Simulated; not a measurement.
Computed with DFT PBEsol, scalar-relativistic, plane waves, PAW.

Settings: cutoff 420 eV, Γ-centred mesh 14×14×10 on the computed 3-atom cell, Gaussian smearing of 0.10 eV; no spin polarisation.

Structure with the computed forces (eV/Å) in the last three columns:

```xyz
3
Lattice="3.1661 0.0053 -0.0035 -1.5785 2.7618 -0.0022 -0.0039 -0.0051 3.5617" Properties=species:S:1:pos:R:3:forces:R:3 pbc="T T T" pressure_GPa=-9.67
Sc    0.0160    0.0169   -0.0138   -0.1910   -0.2050    0.1640
B    -0.0305    1.8165    1.7910    0.6430    0.4230   -0.1620
B     1.5982    0.9286    1.7787   -0.4520   -0.2180   -0.0020
```

Stress tensor (GPa, compression positive):

```
 -8.19  -0.78   0.26
 -0.78 -11.28   0.38
  0.26   0.38  -9.54
```

The PBEsol single point behind this (3 atoms in its input) took 26 s of wall time on one thread (processor not recorded). The program was a development build.
